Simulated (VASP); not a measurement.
# Al2O3 (Corundum) in VASP: convergence with ENCUT

Crystal: Al2O3 (Corundum).

```
Al O
1.0
     2.38025    1.37424    4.33187
    -2.38025    1.37424    4.33187
     0.00000   -2.74848    4.33187
Al O
4 6
Direct
  0.85044 0.85350 0.85439
  0.65172 0.65039 0.64481
  0.15027 0.14934 0.14262
  0.35541 0.35246 0.35118
  0.05744 0.74787 0.44462
  0.74839 0.44463 0.05999
  0.44229 0.05556 0.75402
  0.94189 0.25003 0.55861
  0.25089 0.55735 0.94200
  0.55581 0.94016 0.25066
```

The cell isn't the ideal one: atoms moved at random, drawn with an rms of 0.02 Å.

```yaml
Program: VASP 6.6.1
Task: single point
Functional: PBE
Potentials_or_basis: VASP PAW PBE potentials, release 64 (Al, O)
Cutoff: 200 eV
k_mesh: 5 × 5 × 5
Occupations: gaussian, width 0.02 eV
Spin: no spin polarisation
```

These are the settings of the first run; the series varies ENCUT, with any setting tied to it.

Hardware: 1 thread of Intel(R) Xeon(R) Platinum 8559C (Emerald Rapids), with other jobs on the host.

Problem. The values tried are 200 eV, 250 eV, 300 eV, 350 eV, 400 eV, 450 eV, 500 eV, loosest first. From which on does the gap on the mesh stay within 0.01 eV of the tightest run that finished?

Solution. From 400 eV on.

| ENCUT | energy less the tightest run, at zero smearing (meV/atom) | largest force (eV/Å) | gap on the mesh (eV) | SCF cycles | CPU time (s) | peak memory (GiB) |
| --- | --- | --- | --- | --- | --- | --- |
| 200 eV | -305.80 | 0.895 | 5.163 | 15 | 35 | 0.15 |
| 250 eV | -272.07 | 0.644 | 6.015 | 16 | 80 | 0.16 |
| 300 eV | -92.50 | 0.566 | 6.093 | 16 | 70 | 0.18 |
| 350 eV | -29.85 | 0.598 | 6.153 | 17 | 100 | 0.21 |
| 400 eV | -14.24 | 0.618 | 6.186 | 16 | 120 | 0.24 |
| 450 eV | -3.48 | 0.619 | 6.183 | 16 | 120 | 0.26 |
| 500 eV | 0.00 | 0.619 | 6.180 | 17 | 310 | 0.31 |

Against the tightest run, the largest force stays within 0.005 eV/Å from 400 eV on. Not settled before the last step: the energy (to 1 meV/atom). The tightest run that finished is the yardstick and may itself not be fully converged.
